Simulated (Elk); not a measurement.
Compton profiles of Ba (Fm-3m)

```yaml
crystal:
  lattice:
    - [0.00000, 3.23267, 3.23267]
    - [3.23267, 0.00000, 3.23267]
    - [3.23267, 3.23267, 0.00000]
  atoms:
    - { symbol: Ba, position: [0.00000, 0.00000, 0.00000] }
```

Level of theory, where no other is named: LDA, all-electron APW+lo in Elk 11.2.3 with local patches, scalar-relativistic. k mesh 8×8×8, Fermi-Dirac smearing of 0.054 eV, RKmax 7.5. Cell and positions are as listed in the database, not relaxed. The structure is one entry of a database and needn't be the stable phase.

The momentum density of the 20 electrons in bands (cores left out) is summed up to 8 bohr⁻¹ and integrated over planes: J(p) = ∬ ρ(p) d²p⊥, in electrons a cell per bohr⁻¹, impulse approximation, no correlation correction.

**Question.** What are the directional profiles (Cartesian directions)?

**Answer.** 

| p (bohr⁻¹) | J[100] | J[110] | J[111] |
| --- | --- | --- | --- |
| 0.00 | 7.860 | 7.562 | 7.719 |
| 0.25 | 6.806 | 7.000 | 6.946 |
| 0.50 | 5.344 | 5.272 | 5.267 |
| 0.75 | 3.975 | 4.044 | 3.985 |
| 1.00 | 2.869 | 2.833 | 2.842 |
| 1.25 | 2.146 | 2.130 | 2.132 |
| 1.50 | 1.728 | 1.741 | 1.734 |
| 1.75 | 1.513 | 1.508 | 1.512 |
| 2.00 | 1.379 | 1.380 | 1.379 |
| 2.25 | 1.268 | 1.269 | 1.268 |
| 2.50 | 1.149 | 1.148 | 1.149 |
| 2.75 | 1.019 | 1.018 | 1.018 |
| 3.00 | 0.881 | 0.884 | 0.882 |
| 3.25 | 0.747 | 0.746 | 0.747 |
| 3.50 | 0.619 | 0.619 | 0.620 |
| 3.75 | 0.505 | 0.505 | 0.504 |
| 4.00 | 0.404 | 0.404 | 0.404 |

**Question.** How many electrons have |p| along the first direction under 4 bohr⁻¹?

**Answer.** Twice the area under J[100] is 18.04 (the cutoff trims the planes, and the coarse grid in p adds an error of a per cent or so) of 20; the rest lies at higher momentum, in the tails that orthogonality to the cores and any tightly bound shells give, or beyond the cutoff.

Keep in mind: this read-out of Elk was held against a second program or published values on a few crystals only; momentum cutoff trims the tails of tight shells; anisotropy of a metal carries mesh noise.

The Elk run behind this took 71 s (wall time) on one thread of Arm Neoverse V2. Launch command: `OMP_NUM_THREADS=1 elk`. The host was shared with other jobs.
